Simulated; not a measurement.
Crystal: TaSb2.

```
Ta Sb
1.0
     5.13767   -1.84888    0.00000
     5.13767    1.84888    0.00000
    -4.24569    0.00000    7.19933
Ta Sb
2 4
Direct
  0.15114 0.15114 0.18899
  0.84886 0.84886 0.81101
  0.59538 0.59538 0.88969
  0.40462 0.40462 0.11031
  0.85172 0.85172 0.46470
  0.14828 0.14828 0.53530
```

The cell is a database's computed one.

| Property | Result |
| --- | --- |
| Program | unnamed code |
| Task | relaxation of cell and atoms |
| Functional | PBEsol |
| Potentials or basis | built-in PAW |
| Cutoff | 420 eV (not typed: the program's choice for these potentials) |
| k mesh | 8 × 8 × 4 |
| Occupations | fermi-dirac, width 0.05 eV |
| Spin | no spin polarisation |
| Hubbard terms | Ta d U = 5 eV |

At the start: volume 22.80 Å³/atom.

Q: Where does the relaxation end?

A: It ends after 4 steps and the volume is 22.50 Å³/atom (-1.3 %); space group C2/m (No. 12, to 0.05 Å).

Step by step:
```csv
step,energy change (eV),largest force (eV/Å),volume (Å³)
1,0.0000,0.1705,136.77
2,-0.0177,0.0137,135.10
3,-0.0178,0.0042,134.99
4,-0.0173,0.0042,134.99
```

Final structure:
```
Ta Sb
1.0
     5.13258   -1.84557   -0.00808
     5.13258    1.84557   -0.00808
    -4.25281    0.00000    7.13198
Ta Sb
2 4
Cartesian
  0.7409 0.0000 1.3272
  5.2715 0.0000 5.7886
  2.3371 0.0000 6.3077
  3.6752 0.0000 0.8081
  6.7623 0.0000 3.2960
  -0.7500 0.0000 3.8198
```

Caveat: the plane-wave basis is chosen anew once the cell has moved, so the energies of steps on either side of that aren't comparable; U without spin polarisation on a metal has little footing; the PAW data sets come from PBE, with cores solved anew for the run's functional, which leaves a small shift of forces and pressure; the U is typed as a test and isn't derived for this compound.

Cost: a run of the PBEsol+U cell relaxation behind this (6 atoms in its input) needed 2.3 min on one thread of Intel Xeon at 2.3 GHz, with a peak memory of 1.1 GiB. Command: `dft run input.yaml --threads 1 --pin off --max-ram 3584MiB --backend cpu --events-out ev --progress --plain --runs-dir out`. The host was shared, and the program was a development build.
